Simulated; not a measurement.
All numbers below come from DFT PBE, scalar-relativistic, plane waves, PAW. Cutoff 420 eV, Γ-centred meshes of about 0.25 Å⁻¹ or finer for metals and 0.3 Å⁻¹ for insulators (2π included), Gaussian smearing. Collinear spin where magnetic atoms keep a moment.

A is a structure of VF3 on record, a cell as deposited in COD. B is the lowest cell that a search over 28 trial structures found without seeing A, relaxed at this level.

A.

```cif
data_structure
_symmetry_space_group_name_H-M 'R-3c:H'
_symmetry_Int_Tables_number 167
_cell_length_a 5.1680
_cell_length_b 5.1680
_cell_length_c 13.4380
_cell_angle_alpha 90.000
_cell_angle_beta 90.000
_cell_angle_gamma 120.000
_cell_volume 310.82
loop_
_atom_site_label
_atom_site_type_symbol
_atom_site_symmetry_multiplicity
_atom_site_Wyckoff_symbol
_atom_site_fract_x
_atom_site_fract_y
_atom_site_fract_z
_atom_site_occupancy
V1 V 6 b 0.66667 0.33333 0.33333 1
F1 F 18 e 0.40010 0.00000 0.25000 1
```

B.

```cif
data_structure
_symmetry_space_group_name_H-M 'R-3c:H'
_symmetry_Int_Tables_number 167
_cell_length_a 5.2944
_cell_length_b 5.2944
_cell_length_c 13.4931
_cell_angle_alpha 90.000
_cell_angle_beta 90.000
_cell_angle_gamma 120.000
_cell_volume 327.55
loop_
_atom_site_label
_atom_site_type_symbol
_atom_site_symmetry_multiplicity
_atom_site_Wyckoff_symbol
_atom_site_fract_x
_atom_site_fract_y
_atom_site_fract_z
_atom_site_occupancy
V1 V 6 b 0.00000 0.00000 0.50000 1
F1 F 18 e 0.00000 0.57958 0.25000 1
```

Question: Did the search find A's structure, and how do the energies compare once A is relaxed?

Answer: A relaxes into the same structure; its volume changes by 5.4 % to 13.65 Å³/atom. A ends with ferromagnetic moments up to 1.5 μB, B has ferromagnetic moments up to 1.5 μB. The two are level, and the search found it.

In such compounds of V a zero gap at this level may well be an artefact, since no Hubbard U is applied. Some candidate types were left out of the draw beforehand, so a known form may be missing.

Cost: 3 of the runs behind this (PBE cell relaxation; inputs of 8 atoms) took 69 to 73 s of wall time each, on one thread of AMD EPYC 9R45 (Zen 5). Launch command: `dft run input.yaml --threads 1 --pin off --max-ram 2560MiB --backend cpu --events-out ev --progress --plain --runs-dir out`. The hosts were shared, and the program was a development build.
